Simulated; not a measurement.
The system is Ga2AsP.

```
CELL_PARAMETERS angstrom
1.96511 1.13456 6.41726
-1.96511 1.13456 6.41726
0.00000 -2.26911 6.41726
ATOMIC_POSITIONS crystal
As 0.87507 0.87507 0.87507
Ga 0.49751 0.49751 0.49751
Ga 0.00244 0.00244 0.00244
P 0.37498 0.37498 0.37498
```

The cell comes from a database or a generator and needn't be the stable form of this composition.

Base run:

* Program: an electronic-structure code
* Functional: PBEsol
* Potentials or basis: built-in PAW
* Cutoff: 420 eV (not typed: the program's choice for these potentials)
* k mesh: 8 × 8 × 8
* Occupations: gaussian, width 0.1 eV
* Spin: no spin polarisation

Its results: band gap on the k mesh 0.93 eV, direct; pressure -0.4 GPa; largest force 0.023 eV/Å.

Task: The run is repeated on the same cell with these changes: functional from PBEsol to RPBE. What comes out?

Result: Band gap on the k mesh 1.11 eV, direct; pressure 4.7 GPa; largest force 0.047 eV/Å.

RPBE binds less tightly than PBEsol, so the same cell stands under more pressure.

Caveats: the PAW data sets come from PBE, with cores solved anew for the run's functional, which leaves a small shift of forces and pressure.

A k mesh can miss the band edges.

Wall-clock times with 4 atoms in the input: PBEsol single point, 3.6 s; RPBE single point, 4.6 s. They ran on 2 threads of Intel Xeon 6975P-C (Granite Rapids). This isn't a like-for-like benchmark. The hosts were shared, so the times are rough. The program was a development build.
